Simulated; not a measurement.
## Relaxing NiP₃

All numbers below come from DFT PBE, scalar-relativistic, plane waves, PAW. Cutoff 420 eV, Γ-centred k mesh, Gaussian smearing, no spin polarisation in the final step.

This is the end of a relaxation of cell and atoms.

```yaml
crystal:
  lattice:
    - [-3.91822, 3.91822, 3.91822]
    - [3.91822, -3.91822, 3.91822]
    - [3.91822, 3.91822, -3.91822]
  atoms:
    - { symbol: Ni, position: [0.50000, 0.00000, 0.00000] }
    - { symbol: Ni, position: [0.50000, 0.50000, 0.50000] }
    - { symbol: Ni, position: [0.00000, 0.50000, 0.00000] }
    - { symbol: Ni, position: [0.00000, 0.00000, 0.50000] }
    - { symbol: P, position: [0.14327, 0.78729, 0.64402] }
    - { symbol: P, position: [0.14327, 0.49926, 0.35598] }
    - { symbol: P, position: [0.85673, 0.50074, 0.64402] }
    - { symbol: P, position: [0.35598, 0.14327, 0.49926] }
    - { symbol: P, position: [0.85673, 0.21271, 0.35598] }
    - { symbol: P, position: [0.64402, 0.14327, 0.78729] }
    - { symbol: P, position: [0.50074, 0.64402, 0.85673] }
    - { symbol: P, position: [0.64402, 0.85673, 0.50074] }
    - { symbol: P, position: [0.49926, 0.35598, 0.14327] }
    - { symbol: P, position: [0.35598, 0.85673, 0.21271] }
    - { symbol: P, position: [0.21271, 0.35598, 0.85673] }
    - { symbol: P, position: [0.78729, 0.64402, 0.14327] }
```

Energies over the elements count from the elements' standard structures at the same level, with no empirical corrections.

(1) What space group does it have?

(2) What is its formation energy per atom?

(3) Is it a metal?

Answers

(1) Im-3 (No. 204). Conventional cell: a = 7.836 Å. Around Ni lie 6 P at 2.29 Å; P is coordinated by 2 P at 2.25–2.26 Å and 2 Ni at 2.29 Å.

(2) -0.34 eV/atom.

(3) Yes, bands cross the Fermi level on the 8×8×8 mesh.

The final run used a 8×8×8 mesh on its 16-atom cell and 0.10 eV smearing. The k mesh leaves about 4 meV/atom of noise in metals.

Cost: 2 runs of about 5.8 core-minutes in all, on Arm Neoverse V2 (shared hosts).